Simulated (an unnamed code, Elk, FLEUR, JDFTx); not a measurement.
# 12 crystals, 4 set-ups of PBE: the equilibrium volume

The same calculation (PBE, Γ-centred k mesh with a spacing near 0.25 Å⁻¹, Fermi-Dirac smearing of 0.05 eV, no spin-orbit coupling) was run on each cell with:

- A: JDFTx, PseudoDojo-SR-PBE-0.5-standard, cutoffs 680 to 1143 eV
- B: Elk, APW+lo, large basis, all-electron
- C: FLEUR, all-electron
- D: unnamed-code LAPW, all-electron LAPW, scalar-relativistic

Volumes are energy minima over scaled cells at fixed shape and fractions. Not every cell is the stable form of its formula. Spin polarisation and spin-orbit coupling are off unless named.

| crystal | A (Å³/atom) | B (Å³/atom) | C (Å³/atom) | D (Å³/atom) |
| --- | --- | --- | --- | --- |
| W (Im-3m) | 16.155 | 16.154 | 16.155 | 16.152 |
| MgB2 (P6/mmm, 3 atoms) | 9.622 | 9.619 | 9.621 | 9.618 |
| C (Fd-3m) | 5.699 | 5.696 | 5.696 | 5.695 |
| Cs (Im-3m) | 117.369 | 117.463 | 117.439 | 117.440 |
| Tc (P6_3/mmc, 2 atoms) | 14.453 | 14.435 | 14.435 | 14.434 |
| LiF (Fm-3m) | 8.374 | 8.405 | 8.378 | 8.404 |
| LiH (Fm-3m) | 8.042 | 8.039 | 8.036 | 8.038 |
| Sr (Fm-3m) | 54.693 | 54.700 | 54.694 | 54.693 |
| HfO2 (Fm-3m) | 10.926 | 11.034 | 11.034 | 11.039 |
| KF (Fm-3m) | 19.860 | 19.914 | 19.900 | 19.911 |
| BN (F-43m) | 5.947 | 5.955 | 5.953 | 5.953 |
| HfN (Fm-3m) | 11.730 | 11.761 | 11.762 | 11.762 |

Against the mean of the all-electron results, the mean absolute deviation is A 0.19, B 0.02, C 0.03, D 0.02 %. The largest single deviation is -0.99 %, for HfO2 in A. The figures use the values as printed. The all-electron reference has errors of its own basis, so a deviation may be partly its. Meshes of this size aren't converged for metals, which the comparison doesn't need. The functional is the same throughout, so these differences measure potentials, basis sets and numerical settings.

Wall times, where recorded: PBE equation of state in the unnamed code (12 runs), 5.1 s to 5.1 min each on 1 to 2 threads. They ran on various AMD EPYC, Arm Neoverse and Intel Xeon processors. Each time covers all that its run computed. The hosts were shared with other jobs. The unnamed code was a development build.
